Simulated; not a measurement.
HgTe films: biaxial stress and wafer bow

Plane-wave DFT, PBEsol, scalar-relativistic PAW potentials, cutoff 420 eV, no spin-orbit coupling; no spin polarisation. HgTe in space group P3_121, which needn't be the usual phase of this composition, strained equally along a and b of the conventional cell, with c and the atoms relaxed within the symmetry (a film with c along the normal). Stress is the in-plane mean, tension positive.

```tsv
strain (%)	stress (GPa)	E − E(0) (meV/atom)
-3.0	-1.37	7.4
-2.0	-0.88	3.2
-1.0	-0.42	0.8
+0.0	0.01	0.0
+1.0	0.40	0.7
+2.0	?	2.9
+3.0	1.08	6.3
```

Task: Fit the stress, get the biaxial modulus and predict the missing row.

Result: A parabola through the given rows is σ = 0.01 + 0.409 ε -0.0170 ε² GPa (ε in %), so M = dσ/dε = 41 GPa at zero. It predicts 0.76 GPa at +2.0 %; the run gave 0.76 GPa. The miss is 0.00 GPa, so the fit holds. The negative square term means that the film is stiffer in compression than in tension. The energies check it: E/V = Mε² at small strain, and a cubic fit with V = 29.86 Å³/atom gives M = 41 GPa, in agreement.

Task: How much does a 100 nm film at -0.3 % strain bow a 300 mm Si(001) wafer 775 μm thick?

Result: The fit, without its small constant, gives σ = -0.12 GPa. Stoney's formula, κ = 6σt_f/(M_s t_s²) with M_s = 180.5 GPa for Si(001) (literature), gives |κ| = 0.66×10⁻³ m⁻¹ and a bow κr²/2 = 7.5 μm at r = 150 mm, with the film side convex (compression pushes the centre up). This assumes a single-crystal or fully textured, unrelaxed film at 0 K.

Cost: about 15 core-minutes for the runs cited, on Intel Xeon 6975P-C (Granite Rapids) (shared hosts).